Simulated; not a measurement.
Runs of the program on Ni. It takes space group P6_3/mmc (No. 194, hexagonal). The conventional cell has a = 2.448 Å, b = 2.448 Å, c = 4.073 Å, α = 90.00°, β = 90.00°, γ = 120.00°. Ni (site symmetry -6m2) has 12 Ni at 2.45 to 2.48 Å as nearest neighbours. This isn't the form of Ni at room conditions, which is fcc.

```csv
task,level,cutoff (eV),pressure (GPa),moment (μB),V0 of scaled cells (Å³/atom),B0 (GPa)
equation of state,LDA,-,-,-,10.06,251
equation of state,r2SCAN,-,-,-,(b),211
band structure,PBEsol,323,(a),1.30,-,-
equation of state,PBEsol,-,-,-,10.42,(c)
band structure,LDA,323,-11.0,1.24,-,-
```

Alike in all rows: potentials or basis all-electron LAPW, scalar-relativistic; spin collinear, ferromagnetic start; cell as given; k mesh 12 × 12 × 7; smearing fermi-dirac 0.05 eV; basis error allowed 0.001 eV/atom.

Task: Fill in the values left out.

Result: (a) -3.0; (b) 10.55; (c) 226.

Caveats: the cell was scaled at fixed shape and fractional positions, which overstates the stiffness of a crystal with free parameters, most of all of layers and chains (some runs).

Not every run made on this cell is shown here.

Time and hardware: 5 timed runs behind this (inputs of 2 atoms) took 21 s to 9.3 min of wall time each (median 4.2 min), on 2 threads of AMD EPYC 7R43 (Zen 3) or Arm Neoverse V2. Among them: LDA band structure, 21 s; r2SCAN equation of state, 9.3 min. This isn't a like-for-like benchmark. The hosts were shared, so the times are rough. The program was a development build.
